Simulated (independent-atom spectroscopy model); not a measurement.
**Data sheet for CaNi₂P₂ from an independent-atom model**

Density 5.174 g/cm³ (from a DFT-relaxed cell); formula mass 219 g/mol; mass fractions Ca 18.3 %, Ni 53.5 %, P 28.2 %.

**Electron mean free paths.** Calculated: TPP-2M for λ, Dirac partial waves of free atoms for elastic scattering, and the effective attenuation length L = λ(1 − 0.738 ω), ω being the single-scattering albedo. The TPP-2M gap parameter is set to 0, which shortens the paths if the solid is an insulator. Both formulas are extrapolated above 2 keV.

TPP-2M valence count per formula unit: 32; free-electron plasmon energy 25.0 eV.

| energy (eV) | inelastic λ (nm) | elastic (nm) | transport (nm) | albedo | attenuation length (nm) |
| --- | --- | --- | --- | --- | --- |
| 100 | 0.507 | 0.259 | 0.588 | 0.463 | 0.334 |
| 200 | 0.662 | 0.345 | 0.952 | 0.410 | 0.461 |
| 260 | 0.764 | 0.395 | 1.22 | 0.385 | 0.547 |
| 1000 | 1.92 | 0.852 | 6.13 | 0.238 | 1.58 |
| 1200 | 2.21 | 0.956 | 7.93 | 0.218 | 1.85 |
| 1400 | 2.49 | 1.05 | 9.86 | 0.201 | 2.12 |
| 1750 | 2.96 | 1.22 | 13.6 | 0.179 | 2.57 |
| 2000 | 3.29 | 1.33 | 16.6 | 0.166 | 2.89 |

**X-ray fluorescence.** Simulated primary fluorescence of a thick homogeneous sample (Sherman equation, xraylib cascade cross sections); no secondary enhancement or detector response. Only a fixed set of main lines is modelled (Kα, Kβ; from Sc Lℓ, Lη, Lα, Lβ1-4,6,15, Lγ1-3; from Gd Mα and Mβ, which are rough), and Siegbahn partners within 80 eV are merged at their weighted mean. Lines under 1 keV or 0.3 % are left out.

Conditions: 40 keV photons, incidence 60°, take-off 40° from the surface.

| energy (keV) | assignment | relative intensity | depth (μm) |
| --- | --- | --- | --- |
| 3.690 | Ca Kα1,2 | 1.2 | 2.9 |
| 7.472 | Ni Kα1,2 | 100.0 | 13 |
| 8.265 | Ni Kβ1,3 | 17.8 | 17 |

The depth is the 1/e sampling depth of each line in this geometry.

**Photon attenuation.** Mixture-rule values, computed from tabulated elemental coefficients (Elam et al. 2002): photoabsorption, coherent and incoherent scattering.

| hν (keV) | μ/ρ (cm²/g) | half-value layer (mm) | photo (%) | coherent (%) | incoherent (%) |
| --- | --- | --- | --- | --- | --- |
| 10 | 140.2 | 0.00955 | 99.1 | 0.8 | 0.1 |
| 17.48 | 30.69 | 0.0436 | 97.8 | 1.8 | 0.4 |
| 30 | 6.759 | 0.198 | 94.2 | 3.7 | 2.0 |
| 40 | 3.023 | 0.443 | 90.1 | 5.3 | 4.7 |
| 82.9 | 0.4851 | 2.76 | 61.8 | 9.5 | 28.7 |
| 122.1 | 0.2449 | 5.47 | 37.2 | 9.3 | 53.5 |
| 356 | 0.1023 | 13.1 | 3.6 | 2.9 | 93.5 |
| 511 | 0.08584 | 15.6 | 1.6 | 1.7 | 96.7 |
| 625 | 0.07802 | 17.2 | 1.1 | 1.2 | 97.7 |
| 686 | 0.07462 | 18.0 | 0.9 | 1.1 | 98.0 |

**Core-loss edges.** Calculated core-loss signals from Born partial cross sections, each subshell integrated from its own tabulated edge; fine structure, white lines and giant resonances are missing. The tabulated P 2p energy lies about 5 eV above that of elemental phosphorus, near the values of phosphates. Listed are K, p, d and f edges from 35 to 3200 eV; where a pair is split by more than 0.35 of the window only the lower edge is given, and overlap of windows is ignored.

Conditions: 80 keV beam, collection semi-angle 50 mrad, window 100 eV.

```tsv
edge (eV)	assignment	relative intensity	cross section (b)
66	Ni M2,3	52.0	61700
135	P L2,3	100.0	119000
346	Ca L2,3	10.5	24900
853	Ni L2,3	3.1	3710
2146	P K	0.099	117
```
